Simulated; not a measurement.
TaTe₄: computed properties

Computed with DFT PBE, scalar-relativistic, plane waves, PAW.

Plane waves to 420 eV, a k mesh through Γ of 6×6×6 on the computed 10-atom cell and Gaussian smearing (0.10 eV); no spin polarisation.

The structure is relaxed at this level of theory with its symmetry kept. Whether it is the stable form of this composition wasn't checked.

```xyz
10
Lattice="6.6422 0.0000 0.0000 0.0000 6.6422 0.0000 0.0000 0.0000 6.9231" Properties=species:S:1:pos:R:3 pbc="T T T"
Ta    0.0000    0.0000    1.6955
Ta    0.0000    0.0000    5.1570
Te    0.9286    2.1325   -0.0353
Te    4.5097    0.9286   -0.0353
Te    5.7136    4.5097   -0.0353
Te    2.1325    5.7136   -0.0353
Te    5.7136    2.1325    3.4263
Te    2.1325    0.9286    3.4263
Te    0.9286    4.5097    3.4263
Te    4.5097    5.7136    3.4263
```

```
Space group                                                       : P4/mcc (No. 124)
Volume per atom                                                   : 30.54 Å³
Formation energy from the elements' standard states (uncorrected) : -0.247 eV/atom
Kohn–Sham band gap                                                : none (metal)
Density of states at the Fermi level                              : 3.21 states/eV per cell
Löwdin character within 0.5 eV of the Fermi level                 : Te 5p 65 %, Ta 5d 28 %
Bader charges (e)                                                 : Ta (2 in the cell) 1.21, Te (8 in the cell) -0.30
```

Spin-orbit coupling is left out, which matters for the bands of heavy elements.

Cost: 1 run of about 6.2 core-minutes, on Arm Neoverse V2 (shared hosts).